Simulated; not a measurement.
## Point defect: Se interstitial in SnSe2

These are results of DFT PBE, scalar-relativistic, plane waves, PAW, not measurements. Run with 420 eV cutoff, 2×2×2 k-mesh, shifted by half a step, Gaussian smearing of 0.01 eV, collinear spin in charge -1 alone.

Host crystal, relaxed:

```
Sn Se
1.0
     3.87167    0.00000    0.00000
    -1.93584    3.35297    0.00000
     0.00000    0.00000    6.97110
Sn Se
1 2
Direct
  0.00000 0.00000 0.00000
  0.66667 0.33333 0.77126
  0.33333 0.66667 0.22874
```

Supercell of 36 atoms, rows in host cell vectors: -2 -2 1; 2 0 1; 0 2 1. Atoms relax at the host's cell from a start displaced at random by 0.06 Å near the defect, so other minima may exist. The cell is small, so energies carry finite-size errors of tenths of an eV. The host's Kohn–Sham gap is 0.68 eV. Atoms are taken from and returned to the elements' standard states. Charged cells are corrected for image charges with the computed static dielectric tensor (mean 15.7) and aligned with the host's potential at far atoms (alignment terms reach 0.87 eV). No band-filling term is added, and the Fermi level counts from the host's valence band top.

Starting moments were lost in some runs.

Defect: Se interstitial at (0.312, 0.625, 0.607) of the host cell.

(1) What is the formation energy of the neutral defect?

(2) Does the neutral defect carry a moment, and how do its surroundings relax?

(3) Charges 0, -1, -2 were computed. Which is stable where in the gap?

Answers

(1) 1.01 eV.

(2) The neutral run had no spin polarisation, so a moment wasn't tested. The nearest neighbours before are 2 Se at 2.45 Å, 2 Se at 2.64 Å; after relaxation the atoms near the site are 2 Se at 2.46 Å; the largest move is 1.28 Å.

(3) Among the charges computed the stable one is 0 at the valence band top and stays so across the gap. In charge -1, -2 the extra carrier would gain by moving to a band edge of the host, so it isn't bound in the gap. In charge -1, -2 the cell has partly filled bands: a level of the defect may be part filled, the carrier may sit in the host's bands, or levels may cross between the k points, so transitions that involve it are doubtful. Other sites of the defect weren't tried. Levels between neighbouring charges: (0/-1) 0.86 eV, (-1/-2) 1.35 eV.

Time and hardware: 6 of the runs behind this (inputs of 2 to 37 atoms) took 6.6 s to 7.9 min of wall time each (median 1.9 min), on 1 to 4 threads of Intel Xeon 6975P-C (Granite Rapids) or virtual AMD Turin (Zen 5), where recorded. For example: PBE single point (36 atoms), 21 s on 4 threads; PBE relaxation (3 runs, 37 atoms), 3.4 to 7.9 min each on 4 threads. Launch command of the longest: `dft run input.yaml --threads 4 --pin off --max-ram 10240MiB --backend cpu --events-out ev --progress --plain --runs-dir out`. This isn't a like-for-like benchmark. Some machines were shared, so the times are rough. The program was a development build.
